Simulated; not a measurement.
**Ti6Ge5: field gradients at two levels of theory**

Cell: a refined structure from the COD, ions relaxed with PBE at fixed cell.

Space group Ibam (No. 72); a = 7.9540, b = 16.9150, c = 5.2330 Å.

| site | Wyckoff | site symmetry | x | y | z |
| --- | --- | --- | --- | --- | --- |
| Ti1 | 8j | ..m | 0.1126 | 0.1417 | 0.0000 |
| Ti5 | 8j | ..m | 0.2423 | 0.4369 | 0.0000 |
| Ti9 | 8g | .2. | 0.5000 | 0.8085 | 0.2500 |
| Ge13 | 8j | ..m | 0.2992 | 0.2889 | 0.0000 |
| Ge17 | 8j | ..m | 0.4025 | 0.0679 | 0.0000 |
| Ge21 | 4a | 222 | 0.0000 | 0.0000 | 0.7500 |

One atom of each set is listed; the run and its k-mesh use a cell of 22 atoms with edges of 9.71, 9.71, 9.71 Å.

First run. All values are calculated (DFT, PBE, plane waves and PAW, scalar-relativistic, 420 eV cutoff, Γ-centred 8×8×8 k-points, Fermi–Dirac smearing 0.05 eV), not measured.

```tsv
site	V_zz (10²¹ V/m²)	η
Ti1	2.03	0.52
Ti5	-2.44	0.67
Ti9	-2.99	0.92
Ge13	-11.17	0.58
Ge17	-11.11	0.13
Ge21	-9.92	0.92
```

Second run. The same atoms and settings, except that the functional is r2SCAN and the cutoff is 500 eV.

(1) Given the first result, estimate the second.

## Answers

(1) 

| site | V_zz | η | change of V_zz |
| --- | --- | --- | --- |
| Ti1 | 2.03 | 0.58 | 0.00 |
| Ti5 | -2.40 | 0.66 | +0.04 |
| Ti9 | -3.01 | 0.91 | -0.02 |
| Ge13 | -11.71 | 0.59 | -0.54 |
| Ge17 | -11.56 | 0.12 | -0.45 |
| Ge21 | -10.54 | 0.95 | -0.62 |

The largest change of V_zz is on Ge21, from -9.92 to -10.54. In per cent, |V_zz| changes by -2 to +1 on Ti, +4 to +6 on Ge (all sites that start above 2).

The run finds no gap above 0.1 eV (a metal, or nearly one), so the gradients can move by 10 % or more with the k-mesh.

Timing: of two timed runs behind this (inputs of 22 atoms), the shorter took 4.8 min of wall time and the longer 6.7 min, on 4 threads of Arm Neoverse V1 or Arm Neoverse V2. Launch command: `dft run input.yaml --threads 4 --pin off --max-ram 8192MiB --backend cpu --events-out ev --progress --plain --runs-dir out`. The hosts were shared with other jobs. The program was a development build.
